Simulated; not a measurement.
# PbO (Litharge) under changes of volume

One of the cells (19.940 Å³/atom); the others are scaled copies at fixed shape and fractional positions:

```
Pb O
1.0
     3.99000    0.00000    0.00000
     0.00000    3.99000    0.00000
     0.00000    0.00000    5.01000
Pb O
2 2
Direct
  0.50000 0.00000 0.76000
  0.00000 0.50000 0.24000
  0.50000 0.50000 0.00000
  0.00000 0.00000 0.00000
```

```yaml
Program: an electronic-structure code
Functional: LDA
Potentials_or_basis: all-electron LAPW, scalar-relativistic
Cutoff: 294 eV (chosen from the basis error)
Basis_error_allowed: 0.002 eV/atom
k_mesh: 7 × 7 × 6
Occupations: fermi-dirac, width 0.05 eV
Spin: no spin polarisation
```

| volume (Å³/atom) | energy over the lowest point (meV/atom) | pressure (GPa) | gap on the mesh (eV) | largest force (eV/Å) |
| --- | --- | --- | --- | --- |
| 18.744 | 2.03 | 1.9 | 1.29 | 0.239 |
| 19.142 | 0.00 | -0.2 | 1.32 | 0.063 |
| 19.541 | ? | ? | ? | ? |
| 19.940 | 9.69 | -3.6 | 1.38 | 0.599 |
| 20.339 | 20.44 | -5.0 | 1.41 | 0.838 |
| 20.738 | 34.54 | -6.3 | 1.43 | 1.058 |
| 21.136 | 51.64 | -7.4 | 1.45 | 1.263 |

Question: What does the run at 19.541 Å³/atom give?

Answer: Energy over the lowest point 2.73 meV/atom; pressure -2.0 GPa; gap on the mesh 1.36 eV; largest force 0.341 eV/Å.

Worked out: A Birch-Murnaghan fit of order 3 (a polynomial in V^(-2/3)) to the other rows has its minimum at 19.11 Å³/atom with B0 = V·E''(V) = 92 GPa and B' = 4.5 at fixed shape and positions, which overstates the stiffness. It gives 2.73 meV/atom at 19.541 Å³/atom, against the run's 2.73, and -dE/dV = -2.0 GPa, against -2.0. A straight line through the other rows of the gap, of slope 1.36 eV per unit of ln V, gives 1.35 eV, against the run's 1.36.

Energies are extrapolated to zero smearing.

Caveats: spin-orbit coupling is left out, which as a rule narrows the gap of such compounds by several tenths of an eV; an odd mesh through Γ misses points on the zone boundary, where band edges often lie; forces of over 1 eV/Å show positions far from the minimum, so gaps and moduli don't describe the material at rest (some runs).

The runs don't all hold the same shells in valence.

Time and hardware: 7 timed runs behind this (LDA single point; inputs of 4 atoms) needed 31 to 34 s of wall time each (median 33 s), on 2 threads of Arm Neoverse V2. Launch command: `dft run input.yaml --threads 2 --pin off --max-ram 8192MiB --backend cpu --events-out ev --progress --plain --runs-dir out`. The hosts were shared, and the program was a development build.
